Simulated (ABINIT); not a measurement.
The system is Te2Pd (Merenskyite).

```
CELL_PARAMETERS angstrom
4.03650 0.00000 0.00000
-2.01825 3.49571 0.00000
0.00000 0.00000 5.12620
ATOMIC_POSITIONS crystal
Te 0.66667 0.33333 0.75000
Te 0.33333 0.66667 0.25000
Pd 0.00000 0.00000 0.00000
```

Program: ABINIT 10.8.3 (patched build). Alike in all runs: no spin polarisation; cell as given; cutoff (eV) 626; smearing fermi-dirac 0.05 eV.

Problem. Order these runs on this cell by their pressure, lowest first.
A. level PBE; potentials or basis JTH PAW PBE v2.0; k mesh 6 × 6 × 4; mesh quality not flagged
B. level WC; potentials or basis JTH PAW PBE v2.0; k mesh 8 × 8 × 5; mesh quality not flagged
C. level LDA; potentials or basis JTH PAW LDA v2.0; k mesh 3 × 3 × 2; mesh quality coarse
D. level revPBE; potentials or basis JTH PAW PBE v2.0; k mesh 8 × 8 × 5; mesh quality not flagged

Solution. C (2.4 GPa), B (4.0 GPa), A (7.7 GPa), D (9.2 GPa).

Caveats: some runs use coarse meshes; the PAW data sets were made with another functional, which shifts forces and pressure a little (some runs).

Wall times with 3 atoms in the input: LDA single point, 12 s; PBE single point, 81 s; revPBE band structure, 3.3 min; WC band structure, 3.6 min. They ran on one thread of Intel Xeon 6975P-C (Granite Rapids). This isn't a like-for-like benchmark. The hosts were shared with other jobs, which can slow a run.
